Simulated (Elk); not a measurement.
# Semilocal against TB-mBJ bands of CdSe (F-43m)

```xyz
2
Lattice="0.0000 3.0703 3.0703 3.0703 0.0000 3.0703 3.0703 3.0703 0.0000" Properties=species:S:1:pos:R:3 pbc="T T T"
Cd    0.0000    0.0000    0.0000
Se    4.6054    4.6054    4.6054
```

The conventional cell has a = 6.141 Å, b = 6.141 Å, c = 6.141 Å, α = 90.00°, β = 90.00°, γ = 90.00°. Around Cd (atom 1) lie 4 Se at 2.66 Å. Se (atom 2) is surrounded by 4 Cd at 2.66 Å.

Level of theory, where no other is named: PBEsol, all-electron APW+lo in Elk 11.2.3 with local patches, scalar-relativistic. k mesh 6×6×6, Fermi-Dirac smearing of 0.027 eV, RKmax 7.5. Cell and positions are as listed in the database, not relaxed. This phase needn't be the one found at ambient conditions.

(1) The PBEsol gap on a 12×12×12 mesh is 0.409 eV. What does the TB-mBJ potential give (12×12×12 mesh)?

(2) How do the optical peaks compare (independent particles; heights depend on the line widths given, and the highest peak can be another feature in each run)?

(3) On TB-mBJ bands, with local fields and a 10×10×10 mesh, what does TDDFT give with the bootstrap kernel?

(4) How do the TB-mBJ gap and conduction levels move with ln V (eV, read on the k mesh of the ground-state run, against the valence maximum; volume scaled by ±3 % with shape and fractional positions held)?

(5) And with spin-orbit coupling (10×10×10 mesh, c = 1.275)?

Results:

(1) 2.017 eV with c = 1.275; the least direct gap is 2.017 eV.

(2) PBEsol:

```json
{
 "Window top": "30 eV",
 "Line width": "0.1088 eV",
 "Further gaussian width": "0.3 eV",
 "Highest loss peak energy x": "15.4 eV",
 "Highest loss peak height x": "1.396",
 "Highest eps2 peak energy x": "5.194 eV",
 "Highest eps2 peak height x": "8.757"
}
```

TB-mBJ:

| Property | Result |
| --- | --- |
| Window top | 30 eV |
| Line width | 0.1088 eV |
| Further gaussian width | 0.3 eV |
| Highest loss peak energy x | 16.73 eV |
| Highest loss peak height x | 1.479 |
| Highest eps2 peak energy x | 6.061 eV |
| Highest eps2 peak height x | 7.598 |
| Refractive index at 1 eV, x-polarised | 2.327 |

(3) 

* Window top: 30 eV
* Line width: 0.1088 eV
* Further gaussian width: 0.3 eV
* Highest loss peak energy x: 15.57 eV
* Highest loss peak height x: 1.181
* Highest eps2 peak energy x: 5.957 eV
* Highest eps2 peak height x: 6.242
* Refractive index at 1 eV, x-polarised: 2.334

(4) 

| Property | Result |
| --- | --- |
| Gap slope | -1.901 eV |
| TB-mBJ c slope | -0.05345 |

| name | level slope (eV) |
| --- | --- |
| Gamma | -1.9 |
| L | -1.12 |
| X | 1.95 |

(5) The gap on the mesh becomes 1.909 eV (second variation, which gives heavy p splittings somewhat low).

Keep in mind: no spin-orbit coupling on heavy atoms; TB-mBJ has no energy functional, levels alone carry meaning; semilocal gaps are low, and what follows the gap (onsets, screening, light masses) shifts with it; filled d bands lie too high at this level, so their transitions start too early; this read-out of Elk was held against a second program or published values on a few crystals only; spectra summed at the mesh points alone; narrow gap on a mesh point, low-energy response too large; local fields cut at few waves; the program warns of few empty states or of its linearisation energies.

Run times: 8 timed runs behind this (inputs of 2 atoms) took 13 s to 11 min of wall time each (median 28 s), on one thread of Arm Neoverse V2. Launch command: `OMP_NUM_THREADS=1 elk`. The hosts were shared with other jobs.
